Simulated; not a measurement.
Will it converge? Ni

We look at Ni: a measured crystal structure (space group Fm-3m), with 1 atom per cell. The computed pressure is over 10 GPa in size, so the cell is far from the computed equilibrium volume. Source: COD entry 2100655, which need not be the ambient phase.

```
Ni
1.0
     0.00000    1.76640    1.76640
     1.76640    0.00000    1.76640
     1.76640    1.76640    0.00000
Ni
1
Direct
  0.00000 0.00000 0.00000
```

Site labels below count the atoms in this order, from 1.

The calculation used an electronic-structure code, DFT, r2SCAN, PAW, plane waves, scalar-relativistic.

```yaml
Plane-wave_cutoff: 500 eV
k-point_mesh: 15×15×15 (Γ-centred)
Occupations: Fermi–Dirac smearing, 0.05 eV
Spin: off
```

The starting density is a sum of atomic densities corrected by a trained network, so it is already close to self-consistency.

Spin is off, though the compound may be magnetic.

Default run: converged in 8 iterations, with no gap on the k-mesh. The search for lower states is off, and runs that name a mixer don't switch to direct minimisation.

Question: What happens with Anderson, β 1.0, history 2, no preconditioner (limit 80 iterations)?

Answer: Converged in 9 iterations: the same free energy.

Question: What happens with 1 band beyond the filled ones (limit 80 iterations)?

Answer: Converged in 8 iterations: the same free energy.

Question: Change to Anderson, β 0.8, backtracking line search (limit 80 iterations). Does it converge, and to what?

Answer: Converged in 6 iterations: the same free energy, pressure -11.9 GPa against -11.8.

Question: Outcome with linear mixing, β 0.1, no preconditioner (limit 80 iterations)?

Answer: Converged in 54 iterations: the same free energy.

Question: What happens with cutoff 30 eV (limit 80 iterations)?

Answer: Input refused. inconsistent input (basis.ecutwfc, kpoints): the smallest per-k basis holds n_pw = 1 plane waves (k-point 0, counted from 0 among those solved) but the deck needs at least 10 band(s) per channel, and no run solves more bands than the smallest per-k basis has plane waves [...]

Question: Rank these settings by the iterations they needed, fewest first.
A. Broyden, β 0.7, preconditioner Kerker scaled by the density of states
B. Anderson, β 1.0, history 2, no preconditioner
C. Anderson, β 0.8, backtracking line search
D. Anderson, β 1.0, history 4, no preconditioner
E. 1 band beyond the filled ones

Answer: C (6), D (7), E (8), B (9), A (13).

Time and hardware: 7 of the runs behind this needed 1.7 to 5.2 s of wall time each (median 1.8 s), on 2 threads of Arm Neoverse V1. Launch command: `dft run input.yaml --threads 2 --pin off --max-ram 5120MiB --backend cpu --events-out ev --progress --plain --runs-dir out`. The hosts were shared, so the times are rough. The program was a development build.
